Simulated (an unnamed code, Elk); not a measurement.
## ErBi: Kohn–Sham core eigenvalues

```yaml
crystal:
  lattice:
    - [0.00000, 3.09300, 3.09300]
    - [3.09300, 0.00000, 3.09300]
    - [3.09300, 3.09300, 0.00000]
  atoms:
    - { symbol: Er, position: [0.50000, 0.50000, 0.50000] }
    - { symbol: Bi, position: [0.00000, 0.00000, 0.00000] }
```

Atom numbers follow the list: Er1, Bi2.

The geometry is COD entry 1539423, unchecked; take it as a test cell.

Where the f shell is localised, expect the real compound to differ from this run without U.

Runs of this kind can end on a higher state of the open shell or of the magnetic order, so this needn't be the ground state of the method.

Method: Elk 11.2.3 with local patches, DFT, PBE, all-electron APW+lo, Dirac cores, scalar-relativistic bands.

The runs use a Γ-centred 9×9×9 k mesh, Fermi–Dirac smearing of 0.0816 eV, R·Kmax = 8 on the mean sphere radius, lmax = 10, spin-polarised from start moments Er1 up, ending with a cell moment of 2.60 μB; the unnamed code's LAPW agrees with Elk's plain run of this crystal in finding no gap and within 0.2 μB a magnetic atom in the moment (where the two part, Elk's levels and gaps are left out).

Levels are Kohn–Sham eigenvalues in eV below the Fermi level. Cores are solved by the Dirac equation on point nuclei, without Breit or QED terms; the bands are scalar-relativistic. These are initial-state values: measured binding energies are usually larger (except deep s levels of the heaviest atoms), while splittings and shifts carry over better.

Bi2 (sphere radius 2.70 bohr, 81.28 e inside): 1s 90517.4, 2s 16244.1, 2p1/2 15604.2, 2p3/2 13284.0, 3s 3916.4, 3p1/2 3627.9, 3p3/2 3108.4, 3d3/2 2636.8, 3d5/2 2526.7, 4s 894.64, 4p1/2 769.27, 4p3/2 641.24, 4d3/2 437.69, 4d5/2 413.80, 4f5/2 149.67, 4f7/2 144.18, 5s 151.83, 5p1/2 108.41, 5p3/2 83.76

**Question.** List the core levels of Er1.

**Answer.** 1s 57307.9, 2s 9620.9, 2p1/2 9162.7, 2p3/2 8245.8, 3s 2155.0, 3p1/2 1954.15, 3p3/2 1761.56, 3d3/2 1418.45, 3d5/2 1376.37, 4s 424.10, 4p1/2 343.84, 4p3/2 300.44, 4d3/2 168.41, 4d5/2 160.51.

**Question.** What are the spin–orbit splittings of the core shells of Bi2?

**Answer.** 2p 2320.2 eV, 3p 519.5 eV, 3d 110.1 eV, 4p 128.0 eV, 4d 23.9 eV, 4f 5.5 eV, 5p 24.6 eV.

Wall time with 2 atoms in the input: unnamed code, 5.9 min on one thread of Arm Neoverse V2. Time covers all that its run computed. The hosts were shared, so the times are rough. The unnamed code was a development build.
